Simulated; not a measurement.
Runs of the program on La3AlN. It takes space group Pm-3m (No. 221, cubic). Conventional cell: a = 5.098 Å, b = 5.098 Å, c = 5.098 Å, α = 90.00°, β = 90.00°, γ = 90.00°. La (site symmetry 4/mmm) is surrounded by 2 N at 2.55 Å. Around Al (site symmetry m-3m) lie 12 La at 3.60 Å. Around N (site symmetry m-3m) lie 6 La at 2.55 Å. The cell comes from a database or a generator and needn't be the stable form of this composition.

```csv
level,gap on the mesh (eV),pressure (GPa),relaxed volume (Å³/atom)
PBE+D4,none,0.0,25.77
PBE,none,0.0,26.49
PBE+D3(BJ)-ATM,none,0.0,25.76
PBE+D3(BJ),none,0.0,(a)
```

Alike in all rows: task relaxation of cell and atoms; potentials or basis built-in PAW; no spin polarisation; cell relaxed; k mesh 5 × 5 × 5; cutoff (eV) 420; smearing fermi-dirac 0.05 eV.

Fill in the values left out.

(a) 25.66.

Caveats: the plane-wave basis is chosen anew once the cell has moved, so the energies of steps on either side of that aren't comparable; pairwise dispersion overbinds metals, which lowers pressure and volume (some runs).

A k mesh can miss the band edges, and the runs leave out spin-orbit coupling on La.

A gap of «none» marks a metal or a gap under the smearing width.

Run times: 4 timed runs behind this (inputs of 5 atoms) needed 7.8 to 17 s of wall time each, on 2 threads of AMD EPYC 7571. For example: PBE cell relaxation, 7.8 s; PBE+D4 cell relaxation, 16 s; PBE+D3(BJ) cell relaxation, 16 s. This isn't a like-for-like benchmark. The hosts were shared, so the times are rough. The program was a development build.
